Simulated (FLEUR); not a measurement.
# TiSe2 (P-3m1) in FLEUR: notebook

Aim: see how the results for TiSe2 move with the level of theory and the settings. Levels: RPBE, LDA. Tasks: band structure, equation of state.

The COD entry that gives the cell may itself be a prediction, so a difference from it is no test against experiment.

Program: FLEUR MaX-R8.1 (later development tree). These are calculated values, not measurements. Logs are shortened: lines on timing, memory, paths and dates and some standing lists are left out, and cuts for length are marked.

### 1 The crystal as given

It takes space group P-3m1 (No. 164, trigonal). Conventional cell: a = 3.536 Å, b = 3.536 Å, c = 6.004 Å, α = 90.00°, β = 90.00°, γ = 120.00°. Se (site symmetry 3m) is surrounded by 3 Ti at 2.55 Å. Ti (site symmetry -3m) has 6 Se at 2.55 Å as nearest neighbours.

### 2 Band structure, RPBE, spin-orbit coupling, no magnetisation

The input, inp.xml:

```xml
<?xml version="1.0" encoding="UTF-8" standalone="no"?>
<fleurInput fleurInputVersion="0.39">
   <comment>
      TiSe2                                                                                               
   </comment>
   <calculationSetup>
      <cutoffs Kmax="4.39" Gmax="13.6" GmaxXC="13.6" numbands="150"/>
      <scfLoop itmax="60" minDistance="0.00001" maxIterBroyd="15" imix="Anderson" alpha="0.05" precondParam="0.0" spinf="2.0" sdNocoIR="T"/>
      <coreElectrons ctail="T" frcor="F" kcrel="0" coretail_lmax="0"/>
      <xcFunctional name="Rpbe" relativisticCorrections="F"/>
      <magnetism jspins="1"/>
      <soc l_soc="T" theta="0.0" phi="0.0" spav="F"/>
      <expertModes spex="0" secvar="F"/>
      <geometryOptimization l_f="F" forcealpha="1.0" forcemix="BFGS" epsdisp="0.00001" epsforce="0.00001"/>
      <ldaU l_linMix="F" mixParam="0.05" spinf="1.0"/>
   </calculationSetup>
   <cell>
      <bzIntegration valenceElectrons="44.0" mode="hist" fermiSmearingEnergy="0.00183747">
         <kPointListSelection listName="default-1"/>
         <!-- k-points included here -->
         <xi:include xmlns:xi="http://www.w3.org/2001/XInclude" href="kpts.xml"> </xi:include>
      </bzIntegration>
      <!-- symmetry operations included here -->
      <xi:include xmlns:xi="http://www.w3.org/2001/XInclude" href="sym.xml"> </xi:include>
      <bulkLattice scale="1.0">
[... 32 lines left out ...]
         <energyParameters s="4" p="4" d="3" f="4"/>
         <lo type="SCLO" l="0" n="3" eDeriv="0"/>
         <lo type="SCLO" l="1" n="3" eDeriv="0"/>
         <lo type="SCLO" l="1" n="3" eDeriv="1"/>
         <lo type="SCLO" l="2" n="3" eDeriv="2"/>
         <lo type="SCLO" l="3" n="4" eDeriv="2"/>
      </species>
   </atomSpecies>
   <atomGroups>
      <atomGroup species="Selenium (Se)">
         <relPos label="                   1">-1.000/3.000 1.000/3.000 -.2552000000</relPos>
         <relPos label="                   2">1.000/3.000 -1.000/3.000 .2552000000</relPos>
         <force calculate="T" relaxXYZ="TTT"/>
      </atomGroup>
      <atomGroup species="Titanium (Ti)">
         <relPos label="                   3">.0000000000 .0000000000 .0000000000</relPos>
         <force calculate="T" relaxXYZ="TTT"/>
      </atomGroup>
   </atomGroups>
   <output dos="F" band="F" slice="F">
      <checks vchk="F" cdinf="F"/>
      <bandDOS minEnergy="-.5*Htr" maxEnergy="0.5*Htr" sigma="0.015" storeEVData="T"/>
      <vacuumDOS vacdos="F" integ="F" star="F" nstars="0" locx1="0.0" locy1="0.0" locx2="0.0" locy2="0.0" nstm="0" tworkf="0.0"/>
      <unfoldingBand unfoldBand="F" supercellX="1" supercellY="1" supercellZ="1"/>
      <plotting iplot="0" polar="F">
         <plot TwoD="T" vec1="  1.0  0.0  0.0" vec2="  0.0  1.0  0.0" vec3="  0.0  0.0  1.0" zero="  0.0  0.0  0.0" file="plot"/>
      </plotting>
      <chargeDensitySlicing numkpt="0" minEigenval="0.0" maxEigenval="0.0" nnne="0" pallst="F"/>
      <specialOutput eonly="F"/>
      <moessbauerParams electricFieldGradient="T" isomerShift="T" coreHyperfine="T" valenceHyperfine="T"/>
      <magneticCircularDichroism mcd="F" energyLo="-10.0" energyUp="0.0"/>
   </output>
  <!-- We include the file relax.xml here to enable relaxations (see documentation) -->
  <xi:include xmlns:xi="http://www.w3.org/2001/XInclude" href="relax.xml"> <xi:fallback/> </xi:include>
</fleurInput>
```

The input, crystal.txt:

```
TiSe2
&input cartesian=F /
3.5360000000  0.0000000000  0.0000000000
-1.7680000000  3.0622658278  0.0000000000
0.0000000000  0.0000000000  6.0040000000
1.8897261246
1.0 1.0 1.0

3
34 0.6666666667  0.3333333333  0.7448000000
34 0.3333333333  0.6666666667  0.2552000000
22 0.0000000000  0.0000000000  0.0000000000

&soc 0.0 0.0 /
&kpt div1=7 div2=7 div3=4 gamma=T /
```

The input, inp.xml (bands):

```
<?xml version="1.0" encoding="UTF-8" standalone="no"?>
<fleurInput fleurInputVersion="0.39">
   <comment>
      TiSe2                                                                                               
   </comment>
   <calculationSetup>
      <cutoffs Kmax="4.39" Gmax="13.6" GmaxXC="13.6" numbands="150"/>
      <scfLoop itmax="60" minDistance="0.00001" maxIterBroyd="15" imix="Anderson" alpha="0.05" precondParam="0.0" spinf="2.0" sdNocoIR="T"/>
      <coreElectrons ctail="T" frcor="F" kcrel="0" coretail_lmax="0"/>
      <xcFunctional name="Rpbe" relativisticCorrections="F"/>
      <magnetism jspins="1"/>
      <soc l_soc="T" theta="0.0" phi="0.0" spav="F"/>
      <expertModes spex="0" secvar="F"/>
      <geometryOptimization l_f="F" forcealpha="1.0" forcemix="BFGS" epsdisp="0.00001" epsforce="0.00001"/>
      <ldaU l_linMix="F" mixParam="0.05" spinf="1.0"/>
   </calculationSetup>
   <cell>
      <bzIntegration valenceElectrons="44.0" mode="hist" fermiSmearingEnergy="0.00183747">
         <kPointListSelection listName="path-1"/>
         <!-- k-points included here -->
         <xi:include xmlns:xi="http://www.w3.org/2001/XInclude" href="kpts.xml"> </xi:include>
      </bzIntegration>
      <!-- symmetry operations included here -->
      <xi:include xmlns:xi="http://www.w3.org/2001/XInclude" href="sym.xml"> </xi:include>
      <bulkLattice scale="1.0">
[... 32 lines left out ...]
         <energyParameters s="4" p="4" d="3" f="4"/>
         <lo type="SCLO" l="0" n="3" eDeriv="0"/>
         <lo type="SCLO" l="1" n="3" eDeriv="0"/>
         <lo type="SCLO" l="1" n="3" eDeriv="1"/>
         <lo type="SCLO" l="2" n="3" eDeriv="2"/>
         <lo type="SCLO" l="3" n="4" eDeriv="2"/>
      </species>
   </atomSpecies>
   <atomGroups>
      <atomGroup species="Selenium (Se)">
         <relPos label="                   1">-1.000/3.000 1.000/3.000 -.2552000000</relPos>
         <relPos label="                   2">1.000/3.000 -1.000/3.000 .2552000000</relPos>
         <force calculate="T" relaxXYZ="TTT"/>
      </atomGroup>
      <atomGroup species="Titanium (Ti)">
         <relPos label="                   3">.0000000000 .0000000000 .0000000000</relPos>
         <force calculate="T" relaxXYZ="TTT"/>
      </atomGroup>
   </atomGroups>
   <output dos="F" band="T" slice="F">
      <checks vchk="F" cdinf="F"/>
      <bandDOS minEnergy="-.5*Htr" maxEnergy="0.5*Htr" sigma="0.015" storeEVData="T"/>
      <vacuumDOS vacdos="F" integ="F" star="F" nstars="0" locx1="0.0" locy1="0.0" locx2="0.0" locy2="0.0" nstm="0" tworkf="0.0"/>
      <unfoldingBand unfoldBand="F" supercellX="1" supercellY="1" supercellZ="1"/>
      <plotting iplot="0" polar="F">
         <plot TwoD="T" vec1="  1.0  0.0  0.0" vec2="  0.0  1.0  0.0" vec3="  0.0  0.0  1.0" zero="  0.0  0.0  0.0" file="plot"/>
      </plotting>
      <chargeDensitySlicing numkpt="0" minEigenval="0.0" maxEigenval="0.0" nnne="0" pallst="F"/>
      <specialOutput eonly="F"/>
      <moessbauerParams electricFieldGradient="T" isomerShift="T" coreHyperfine="T" valenceHyperfine="T"/>
      <magneticCircularDichroism mcd="F" energyLo="-10.0" energyUp="0.0"/>
   </output>
  <!-- We include the file relax.xml here to enable relaxations (see documentation) -->
  <xi:include xmlns:xi="http://www.w3.org/2001/XInclude" href="relax.xml"> <xi:fallback/> </xi:include>
</fleurInput>
```

Potentials or basis: all-electron, FLAPW.

Command:

```
$ inpgen -f crystal.txt -profile fastHighL
$ # inp.xml edited to the form shown
$ fleur_MPI
$ fleur_MPI   # second run, on inp.xml (bands)
```

The log of the run:

```text
Welcome to FLEUR        (www.flapw.de)
      MaX-Release 8.1          (www.max-centre.eu)

 ========== k-point set info ==========
 Selected k-point list: default-1
 k-point list type: mesh
 7 x 7 x 4
 Number of k points: 35

 ------------Calculation Setup---------------------------
 Number of MPI-tasks      :            1
 Number of PE/node        :            1
 Number of OMP-threads    :            1
 Most efficient MPI parallelization for:
           1           5           7          35
 Additional eigenvalue parallelization possible
 Number of basis functions:          745
 Approximate size of matrices (H+S) per k-point:         0.008 GB
 --------------------------------------------------------
 Iteration:     1   Distance:       8.29523397 me/bohr^3
 Iteration:     2   Distance:       7.41900715 me/bohr^3
 Iteration:     3   Distance:       3.96577187 me/bohr^3
 Iteration:     4   Distance:       7.05078716 me/bohr^3
 Iteration:     5   Distance:       5.22103289 me/bohr^3
 Iteration:     6   Distance:       0.64306950 me/bohr^3
 Iteration:     7   Distance:       0.54740665 me/bohr^3
 Iteration:     8   Distance:       0.16744465 me/bohr^3
 Iteration:     9   Distance:       0.22920539 me/bohr^3
 Iteration:    10   Distance:       0.07635279 me/bohr^3
 Iteration:    11   Distance:       0.03066732 me/bohr^3
 Iteration:    12   Distance:       0.01901934 me/bohr^3
 Iteration:    13   Distance:       0.00992246 me/bohr^3
 Iteration:    14   Distance:       0.00104131 me/bohr^3
 Iteration:    15   Distance:       0.00070658 me/bohr^3
 Iteration:    16   Distance:       0.00060369 me/bohr^3
 Iteration:    17   Distance:       0.00046551 me/bohr^3
 Iteration:    18   Distance:       0.00019918 me/bohr^3
 Iteration:    19   Distance:       0.00005300 me/bohr^3
 Iteration:    20   Distance:       0.00003556 me/bohr^3
 Iteration:    21   Distance:       0.00002012 me/bohr^3
 Iteration:    22   Distance:       0.00000709 me/bohr^3

 ********************************************************************
 Run finished successfully
 Stop message:
   all done
 ********************************************************************
```

Wall time 7.4 min (1 thread of Intel Xeon Platinum 8488C (Sapphire Rapids), shared host); peak memory 0.19 GiB.

Results:

```
Free energy                                           : -155513.5346 eV
Band gap along the path                               : none (metal or under the smearing width)
Valence electrons inside the program's atomic spheres : Se 14.04; Ti 9.91 (radii Se 2.23, Ti 2.23 bohr)
```

Levels at the corners of the path, in eV from the Fermi level:
| point | band 41 | band 42 | band 43 | band 44 | band 45 | band 46 | band 47 | band 48 |
| --- | --- | --- | --- | --- | --- | --- | --- | --- |
| Γ | 0.38 | 0.38 | 0.47 | 0.47 | 0.48 | 0.48 | 0.53 | 0.53 |
| M | -2.37 | -2.37 | -1.46 | -1.46 | 0.11 | 0.11 | 1.38 | 1.38 |
| K | -2.63 | -2.63 | -2.43 | -2.43 | 1.14 | 1.14 | 1.62 | 1.62 |
| Γ | 0.38 | 0.38 | 0.47 | 0.47 | 0.48 | 0.48 | 0.53 | 0.53 |
| A | 0.01 | 0.01 | 0.31 | 0.31 | 0.46 | 0.46 | 0.46 | 0.46 |
| L | -1.37 | -1.37 | -1.03 | -1.03 | -0.13 | -0.13 | 1.38 | 1.38 |
| H | -2.18 | -2.18 | -2.14 | -2.14 | 1.15 | 1.15 | 1.28 | 1.28 |
| A | 0.01 | 0.01 | 0.31 | 0.31 | 0.46 | 0.46 | 0.46 | 0.46 |
| L | -1.37 | -1.37 | -1.03 | -1.03 | -0.13 | -0.13 | 1.38 | 1.38 |
| M | -2.37 | -2.37 | -1.46 | -1.46 | 0.11 | 0.11 | 1.38 | 1.38 |
| K | -2.63 | -2.63 | -2.43 | -2.43 | 1.14 | 1.14 | 1.62 | 1.62 |
| H | -2.18 | -2.18 | -2.14 | -2.14 | 1.15 | 1.15 | 1.28 | 1.28 |

Core levels (eV from the Fermi level):
| atom | levels |
| --- | --- |
| 1 Se | 1s1/2 -12495.7, 2s1/2 -1600.2, 2p1/2 -1434.1, 2p3/2 -1392.4, 3s1/2 -207.7, 3p1/2 -150.9, 3p3/2 -145.0 |
| 2 Se | 1s1/2 -12495.7, 2s1/2 -1600.2, 2p1/2 -1434.1, 2p3/2 -1392.4, 3s1/2 -207.7, 3p1/2 -150.9, 3p3/2 -145.0 |
| 3 Ti | 1s1/2 -4863.6, 2s1/2 -532.0, 2p1/2 -442.7, 2p3/2 -437.0 |

Caveat: spin-orbit coupling is added in second variation on a limited number of bands.

(Part 1 of 2 ends here.)
